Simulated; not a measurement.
# LaMgGa: the cost of one run

Computed with an electronic-structure code (reference: DFT PBE, plane waves, PAW, scalar-relativistic, no spin polarisation, unless a step's input says otherwise).

## Step 1: The system as given

It takes space group P-62m (No. 189, hexagonal). Conventional cell: a = 7.590 Å, b = 7.590 Å, c = 4.589 Å, α = 90.00°, β = 90.00°, γ = 120.00°. Ga (site symmetry -6) has 3 Mg at 2.94 Å and 6 La at 3.23 Å as nearest neighbours. Ga (site symmetry -62m) is surrounded by 6 Mg at 2.94 Å and 3 La at 3.20 Å. Mg (site symmetry m2m) has 4 Ga at 2.94 Å and 2 Mg at 3.17 Å as nearest neighbours. La (site symmetry m2m) is surrounded by 5 Ga at 3.20 to 3.23 Å and 6 Mg at 3.43 to 3.61 Å.

As a file:

```xyz
9
Lattice="7.5901 0.0000 0.0000 -3.7951 6.5732 0.0000 0.0000 0.0000 4.5888" Properties=species:S:1:pos:R:3 pbc="T T T"
Ga   -0.0004    4.3824    2.2944
Ga    3.7954    2.1909    2.2944
Ga    0.0000    0.0000    0.0000
Mg    1.8330    0.0000    2.2944
Mg    2.8786    4.9858    2.2944
Mg   -0.9165    1.5874    2.2944
La    4.3893    0.0000    0.0000
La    1.6004    2.7720    0.0000
La   -2.1946    3.8012    0.0000
```

## Step 2: Reference

File input.yaml:

```yaml
crystal:
  lattice:
    - [7.59013, 0.0, 0.0]
    - [-3.795065, 6.573251, 0.0]
    - [0.0, 0.0, 4.588824]
  atoms:
    - { symbol: Ga, position: [0.3333, 0.6667, 0.5] }
    - { symbol: Ga, position: [0.6667, 0.3333, 0.5] }
    - { symbol: Ga, position: [0.0, 0.0, 0.0] }
    - { symbol: Mg, position: [0.2415, 0.0, 0.5] }
    - { symbol: Mg, position: [0.7585, 0.7585, 0.5] }
    - { symbol: Mg, position: [0.0, 0.2415, 0.5] }
    - { symbol: La, position: [0.57829, 0.0, 0.0] }
    - { symbol: La, position: [0.42171, 0.42171, 0.0] }
    - { symbol: La, position: [0.0, 0.57829, 0.0] }
  symmetry: { tolerance: 0.0003 }
kpoints:
  mp_grid: { grid: [3, 3, 4], shift: [0, 0, 0] }
magnetization:
  spin_polarized: false
scf:
  occupations: { method: fermi_dirac }
hamiltonian:
  pseudopotentials: { kind: paw }
  xc: pbe
basis:
  ecutwfc: 420
output:
  forces: true
  stress: true
  eigenvalues: true
```

Launch:

```
$ dft run input.yaml --threads 1 --pin off --max-ram 2560MiB --backend cpu --events-out ev --progress --plain --runs-dir out
```

What time and memory should one allow on 1 thread of Arm Neoverse V2, shared host?

About 11 s, with a peak of 0.47 GiB.
